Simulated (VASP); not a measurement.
# AgBr (Fm-3m) in VASP: single point with r2SCAN

Aim: the single point of AgBr with r2SCAN.

Program: VASP 6.6.1. These are calculated values, not measurements. Logs are shortened: lines on timing, memory, paths and dates and some standing lists are left out, and cuts for length are marked.

### Step 1. The cell of the first run

Symmetry: Fm-3m, No. 225, cubic system. Conventional cell: a = 5.774 Å, b = 5.774 Å, c = 5.774 Å, α = 90.00°, β = 90.00°, γ = 90.00°. Ag (site symmetry m-3m) has 6 Br at 2.89 Å within 3.8 Å. Br (site symmetry m-3m) has 6 Ag at 2.89 Å within 3.8 Å.

### Step 2. Single point, r2SCAN

File POSCAR:

```
AgBr
1.0
    0.0000000000      2.8872500000      2.8872500000
    2.8872500000      0.0000000000      2.8872500000
    2.8872500000      2.8872500000      0.0000000000
Ag Br
1 1
Direct
    0.0000000000      0.0000000000      0.0000000000
    0.5000000000      0.5000000000      0.5000000000
```

File INCAR.step1:

```
SYSTEM = AgBr
  PREC = Accurate
  ENCUT = 550
  ISMEAR = 0
  SIGMA = 0.01
  LREAL = .False.
  LASPH = .True.
  NELM = 120
  NBANDS = 16
  GGA = PE
  ALGO = Normal
  EDIFF = 1E-5
  LWAVE = .True.
  LCHARG = .False.
  GGA_COMPAT = .False.
  LUSENCCL = .False.
```

File INCAR.step2:

```
SYSTEM = AgBr
  PREC = Accurate
  ENCUT = 550
  EDIFF = 1E-6
  ISMEAR = 0
  SIGMA = 0.01
  LREAL = .False.
  LASPH = .True.
  NELM = 120
  ALGO = Normal
  ISIF = 2
  LWAVE = .False.
  LCHARG = .False.
  METAGGA = R2SCAN
  LMIXTAU = .True.
  NBANDS = 16
  ISTART = 1
  GGA_COMPAT = .False.
  LUSENCCL = .False.
```

File KPOINTS:

```
regular mesh
0
Gamma
  6 6 6
  0 0 0
```

Potentials or basis: VASP PAW PBE potentials, release 64 (Ag, Br).

Started as:

```console
> cat potpaw_PBE.64/Ag/POTCAR potpaw_PBE.64/Br/POTCAR > POTCAR
> cp INCAR.step1 INCAR
> mpirun -np 1 vasp_std > vasp.out
> cp INCAR.step2 INCAR
> mpirun -np 1 vasp_std > vasp.out
```

OUTCAR:

```text
SYSTEM = AgBr
   PREC = Accurate
   ENCUT = 550
   EDIFF = 1E-6
   ISMEAR = 0
   LREAL = .False.
   LASPH = .True.
   NELM = 120
   ISIF = 2
   METAGGA = R2SCAN
   ISTART = 1

 ion  position               nearest neighbor table
   1  0.000  0.000  0.000-   2 2.89   2 2.89   2 2.89   2 2.89   2 2.89   2 2.89
   2  0.500  0.500  0.500-   1 2.89   1 2.89   1 2.89   1 2.89   1 2.89   1 2.89

  LATTYP: Found a face centered cubic cell.
 ALAT       =     5.7745000000

  Lattice vectors:

 A1 = (   0.0000000000,   2.8872500000,   2.8872500000)
 A2 = (   2.8872500000,   0.0000000000,   2.8872500000)
 A3 = (   2.8872500000,   2.8872500000,   0.0000000000)

Analysis of symmetry for initial positions (statically):
=====================================================================
 Subroutine PRICEL returns:
 Original cell was already a primitive cell.

 Routine SETGRP: Setting up the symmetry group for a
 face centered cubic supercell.

 Subroutine GETGRP returns: Found 48 space group operations
 (whereof 48 operations were pure point group operations)
 out of a pool of 48 trial point group operations.

The static configuration has the point symmetry O_h .

Analysis of symmetry for dynamics (positions and initial velocities):
=====================================================================
 Subroutine PRICEL returns:
 Original cell was already a primitive cell.

 Routine SETGRP: Setting up the symmetry group for a
 face centered cubic supercell.

 Subroutine GETGRP returns: Found 48 space group operations
 (whereof 48 operations were pure point group operations)
 out of a pool of 48 trial point group operations.

The dynamic configuration has the point symmetry O_h .

 Subroutine INISYM returns: Found 48 space group operations
 (whereof 48 operations are pure point group operations),
 and found     1 'primitive' translations

----------------------------------------------------------------------------------------

                                     Primitive cell

  volume of cell :      48.1375

  direct lattice vectors                    reciprocal lattice vectors
     0.000000000  2.887250000  2.887250000    -0.173175167  0.173175167  0.173175167
     2.887250000  0.000000000  2.887250000     0.173175167 -0.173175167  0.173175167
     2.887250000  2.887250000  0.000000000     0.173175167  0.173175167 -0.173175167

  length of vectors
     4.083188108  4.083188108  4.083188108     0.299948187  0.299948187  0.299948187

  position of ions in fractional coordinates (direct lattice)
     0.000000000  0.000000000  0.000000000
     0.500000000  0.500000000  0.500000000

  ion indices of the primitive-cell ions
   primitive index   ion index
                 1           1
                 2           2

----------------------------------------------------------------------------------------

 KPOINTS: regular mesh

Automatic generation of k-mesh.
 Grid dimensions read from file:
 generate k-points for:    6    6    6

 Generating k-lattice:

  Cartesian coordinates                     Fractional coordinates (reciprocal lattice)
    -0.028862528  0.028862528  0.028862528     0.166666667  0.000000000  0.000000000
     0.028862528 -0.028862528  0.028862528     0.000000000  0.166666667  0.000000000
     0.028862528  0.028862528 -0.028862528     0.000000000  0.000000000  0.166666667

  Length of vectors
     0.049991365  0.049991365  0.049991365

  Shift w.r.t. Gamma in fractional coordinates (k-lattice)
     0.000000000  0.000000000  0.000000000

 Subroutine IBZKPT returns following result:
 ===========================================

 Found     16 irreducible k-points:

 Following reciprocal coordinates:
            Coordinates               Weight
  0.000000  0.000000  0.000000      1.000000
  0.166667  0.000000  0.000000      8.000000
  0.333333  0.000000  0.000000      8.000000
  0.500000  0.000000  0.000000      4.000000
  0.166667  0.166667  0.000000      6.000000
  0.333333  0.166667  0.000000     24.000000
[... 8 lines left out ...]
 -0.333333  0.333333  0.166667     24.000000
 -0.333333  0.500000  0.166667     12.000000
   k-points           NKPTS =     16   k-points in BZ     NKDIM =     16   number of bands    NBANDS=     16
   number of dos      NEDOS =    301   number of ions     NIONS =      2
   total plane-waves  NPLWV =  32768
   dimension x,y,z NGX =    32 NGY =   32 NGZ =   32
   dimension x,y,z NGXF=    64 NGYF=   64 NGZF=   64
   ions per type =               1   1
   NGX,Y,Z   is equivalent  to a cutoff of  13.03, 13.03, 13.03 a.u.
   NGXF,Y,Z  is equivalent  to a cutoff of  26.06, 26.06, 26.06 a.u.
 SYSTEM =  AgBr
   PREC   = accura    normal or accurate (medium, high low for compatibility)
   ISTART =      1    job   : 0-new  1-cont  2-samecut
   ICHARG =      0    charge: 1-file 2-atom 10-const
   ISPIN  =      1    spin polarized calculation?
   LNONCOLLINEAR =      F non collinear calculations
   LSORBIT =      F    spin-orbit coupling
   LASPH  =      T    aspherical Exc in radial PAW
   ENCUT  =  550.0 eV  40.42 Ry    6.36 a.u.   7.81  7.81  7.81*2*pi/ulx,y,z
   NELM   =    120;   NELMIN=  2; NELMDL=  0     # of ELM steps
   EDIFF  = 0.1E-05   stopping-criterion for ELM
   LREAL  =      F    real-space projection
   EDIFFG = 0.1E-04   stopping-criterion for IOM
   NSW    =      0    number of steps for IOM
   IBRION =     -1    ionic relax: 0-MD 1-quasi-New 2-CG
   NFREE  =      0    steps in history (QN), initial steepest desc. (CG)
   ISIF   =      2    stress and relaxation
   ISYM   =      2    0-nonsym 1-usesym 2-fastsym
   POTIM  = 0.5000    time-step for ionic-motion
   TEBEG  =    0.0;   TEEND  =   0.0 temperature during run
   PSTRESS=    0.0 pullay stress
   NELECT =      18.0000    total number of electrons
   NUPDOWN=      -1.0000    fix difference up-down
   EMIN   =  10.00;   EMAX   =-10.00  energy-range for DOS
   EFERMI =   0.00;   METHOD = LEGACY
   ISMEAR =     0;   SIGMA  =   0.01  broadening in eV -4-tet -1-fermi 0-gaus
   EFERMI_NEDOS =   21; number of points for ismear=-14 and -15
   IALGO  =     38    algorithm
   IMIX   =      4    mixing-type and parameters
     AMIX     =   0.40;   BMIX     =  1.00
     AMIX_MAG =   1.60;   BMIX_MAG =  1.00
  volume/ion in A,a.u.               =      24.07       162.42
  Fermi-wavevector in a.u.,A,eV,Ry     =   1.179428  2.228795 18.926376  1.391049
  Thomas-Fermi vector in A             =   2.315739
   LORBIT       =      0    0 simple, 1 ext, 2 COOP (PROOUT), +10 PAW based schemes
   METAGGA = R2SCAN    functional components
   LHFCALC =     F    Hartree Fock is set to
   AEXX    =    0.0000 exact exchange contribution
   IVDW    =     0    specifies the selected vdW correction
   LEPSILON=     F    determine dielectric tensor
   LRPA    =     F    only Hartree local field effects (RPA)
 non-spin polarized calculation
 Gauss-broadening in eV      SIGMA  =   0.01
  energy-cutoff  :      550.00
  volume of cell :       48.14
 maximum number of plane-waves:      1420
   NGX = 15   NGY = 15   NGZ = 15

 number of electron      17.9999999 magnetization

 Free energy of the ion-electron system (eV)
  ---------------------------------------------------
  ext. energy  EPLUGINS =         0.00000000
  ---------------------------------------------------
  free energy    TOTEN  =       -35.51339156 eV

  energy without entropy =      -35.51339156  energy(sigma->0) =      -35.51339156

 E-fermi :   3.1502     XC(G=0): -10.2741

 val. band max:        3.1013724538   @ k =   0.5000   0.0000   0.0000
 cond. band min:       4.3467520382   @ k =   0.0000   0.0000   0.0000
 fundamental gap:      1.2453795845
 Fermi energy:         3.1501775509

 k-point     1 :       0.0000    0.0000    0.0000
  band No.  band energies     occupation
      1     -12.3885      2.00000
      2       0.3978      2.00000
      3       0.3978      2.00000
      4       0.3978      2.00000
      5       0.4052      2.00000
      6       0.4052      2.00000
[... 8 lines left out ...]
     15      15.6864      0.00000
     16      15.6864      0.00000

 k-point     2 :       0.1667    0.0000    0.0000
  band No.  band energies     occupation
      1     -12.2876      2.00000
      2      -0.2910      2.00000
      3      -0.2245      2.00000
      4      -0.2245      2.00000
      5       0.4678      2.00000
      6       0.4678      2.00000
[... 8 lines left out ...]
     15      14.6564      0.00000
     16      14.9572      0.00000

 k-point     3 :       0.3333    0.0000    0.0000
  band No.  band energies     occupation
      1     -12.0727      2.00000
      2      -1.5604      2.00000
      3      -0.8252      2.00000
      4      -0.8252      2.00000
      5       0.6113      2.00000
      6       0.6113      2.00000
[... 8 lines left out ...]
     15      15.7389      0.00000
     16      15.7389      0.00000

 k-point     4 :       0.5000    0.0000    0.0000
  band No.  band energies     occupation
      1     -11.9575      2.00000
      2      -2.0821      2.00000
      3      -1.0406      2.00000
      4      -1.0406      2.00000
      5       0.6856      2.00000
      6       0.6856      2.00000
[... 8 lines left out ...]
     15      16.9439      0.00000
     16      16.9439      0.00000

 k-point     5 :       0.1667    0.1667    0.0000
  band No.  band energies     occupation
      1     -12.2598      2.00000
      2      -0.8406      2.00000
      3       0.1837      2.00000
      4       0.1837      2.00000
      5       0.3336      2.00000
      6       0.4424      2.00000
[... 8 lines left out ...]
     15      17.0016      0.00000
     16      17.3190      0.00000

 k-point     6 :       0.3333    0.1667    0.0000
  band No.  band energies     occupation
      1     -12.0949      2.00000
      2      -1.3939      2.00000
      3      -0.4956      2.00000
      4      -0.3943      2.00000
      5       0.4468      2.00000
      6       0.6294      2.00000
[... 8 lines left out ...]
     15      16.9344      0.00000
     16      17.0145      0.00000

 k-point     7 :       0.5000    0.1667    0.0000
  band No.  band energies     occupation
      1     -11.9505      2.00000
      2      -1.7733      2.00000
      3      -0.9977      2.00000
      4      -0.8795      2.00000
      5       0.6098      2.00000
      6       0.7049      2.00000
[... 8 lines left out ...]
     15      17.2118      0.00000
     16      17.7364      0.00000

 k-point     8 :      -0.3333    0.1667    0.0000
  band No.  band energies     occupation
      1     -11.9817      2.00000
      2      -1.7309      2.00000
      3      -0.9892      2.00000
      4      -0.7570      2.00000
      5       0.6286      2.00000
      6       0.6696      2.00000
[... 8 lines left out ...]
     15      16.7510      0.00000
     16      17.3831      0.00000

 k-point     9 :      -0.1667    0.1667    0.0000
  band No.  band energies     occupation
      1     -12.1537      2.00000
      2      -1.1444      2.00000
      3      -0.7342      2.00000
      4      -0.1920      2.00000
      5       0.5074      2.00000
      6       0.5967      2.00000
[... 8 lines left out ...]
     15      16.4087      0.00000
     16      16.7029      0.00000

 k-point    10 :       0.3333    0.3333    0.0000
  band No.  band energies     occupation
      1     -12.0269      2.00000
      2      -1.4342      2.00000
      3       0.1052      2.00000
      4       0.1052      2.00000
      5       0.2059      2.00000
      6       0.5174      2.00000
[... 8 lines left out ...]
     15      17.9370      0.00000
     16      19.5075      0.00000

 k-point    11 :       0.5000    0.3333    0.0000
  band No.  band energies     occupation
      1     -11.9351      2.00000
      2      -1.2643      2.00000
      3      -0.5744      2.00000
      4      -0.3985      2.00000
      5       0.4381      2.00000
      6       0.7430      2.00000
[... 8 lines left out ...]
     15      17.9280      0.00000
     16      18.7665      0.00000

 k-point    12 :      -0.3333    0.3333    0.0000
  band No.  band energies     occupation
      1     -11.9121      2.00000
      2      -1.3958      2.00000
      3      -0.8786      2.00000
      4      -0.8513      2.00000
      5       0.6175      2.00000
      6       0.7000      2.00000
[... 8 lines left out ...]
     15      16.0289      0.00000
     16      19.4852      0.00000

 k-point    13 :       0.5000    0.5000    0.0000
  band No.  band energies     occupation
      1     -11.9268      2.00000
      2      -1.1437      2.00000
      3       0.1425      2.00000
      4       0.2614      2.00000
      5       0.2614      2.00000
      6       0.5553      2.00000
[... 8 lines left out ...]
     15      18.5763      0.00000
     16      18.5763      0.00000

 k-point    14 :       0.5000    0.3333    0.1667
  band No.  band energies     occupation
      1     -11.9741      2.00000
      2      -1.5017      2.00000
      3      -0.8266      2.00000
      4      -0.4664      2.00000
      5       0.5769      2.00000
      6       0.6916      2.00000
[... 8 lines left out ...]
     15      17.6459      0.00000
     16      18.9519      0.00000

 k-point    15 :      -0.3333    0.3333    0.1667
  band No.  band energies     occupation
      1     -11.9120      2.00000
      2      -1.3987      2.00000
      3      -0.8839      2.00000
      4      -0.8586      2.00000
      5       0.6451      2.00000
      6       0.7038      2.00000
[... 8 lines left out ...]
     15      16.5816      0.00000
     16      18.4370      0.00000

 k-point    16 :      -0.3333    0.5000    0.1667
  band No.  band energies     occupation
      1     -11.9043      2.00000
      2      -0.9989      2.00000
      3      -0.8634      2.00000
      4      -0.5244      2.00000
      5       0.7741      2.00000
      6       0.7822      2.00000
[... 8 lines left out ...]
     15      17.4729      0.00000
     16      18.5519      0.00000

------------------------ aborting loop because EDIFF is reached ----------------------------------------

  FORCE on cell =-STRESS in cart. coord.  units (eV):
  Direction    XX          YY          ZZ          XY          YZ          ZX
  --------------------------------------------------------------------------------------
  -------------------------------------------------------------------------------------
  Total        0.0656206      0.0656206      0.0656206     -0.0000000      0.0000000      0.0000000
  in kB        2.1840763      2.1840763      2.1840763     -0.0000000      0.0000000      0.0000000
  external PRESSURE =       2.1840763 kB  Pullay stress =       0.0000000 kB

 VOLUME and BASIS-vectors are now :
 -----------------------------------------------------------------------------
  energy-cutoff  :      550.00
  volume of cell :       48.14
      direct lattice vectors                 reciprocal lattice vectors
     0.000000000  2.887250000  2.887250000    -0.173175167  0.173175167  0.173175167
     2.887250000  0.000000000  2.887250000     0.173175167 -0.173175167  0.173175167
     2.887250000  2.887250000  0.000000000     0.173175167  0.173175167 -0.173175167

 POSITION                                       TOTAL-FORCE (eV/Angst)
 -----------------------------------------------------------------------------------
      0.00000      0.00000      0.00000         0.000000      0.000000      0.000000
      2.88725      2.88725      2.88725         0.000000     -0.000000     -0.000000
 -----------------------------------------------------------------------------------
    total drift:                                0.000000     -0.000000     -0.000000

  FREE ENERGIE OF THE ION-ELECTRON SYSTEM (eV)
  ---------------------------------------------------
  free  energy   TOTEN  =       -35.5133915552 eV

  energy  without entropy=      -35.5133915552  energy(sigma->0) =      -35.51339156
```

Wall time 38 s (1 × NVIDIA H100 80GB with 1 thread of AMD EPYC 7R13 (Zen 3), shared host); peak memory 1.3 GiB.

Results:

```
Free energy            : -35.5134 eV
Pressure               : 0.2 GPa
Band gap on the k mesh : 1.25 eV (least direct gap 3.21 eV)
```

Caveat: the PAW data sets were made with another functional, which shifts forces and pressure a little. r2SCAN opens gaps a little over a GGA but as a rule still falls short of measured ones.
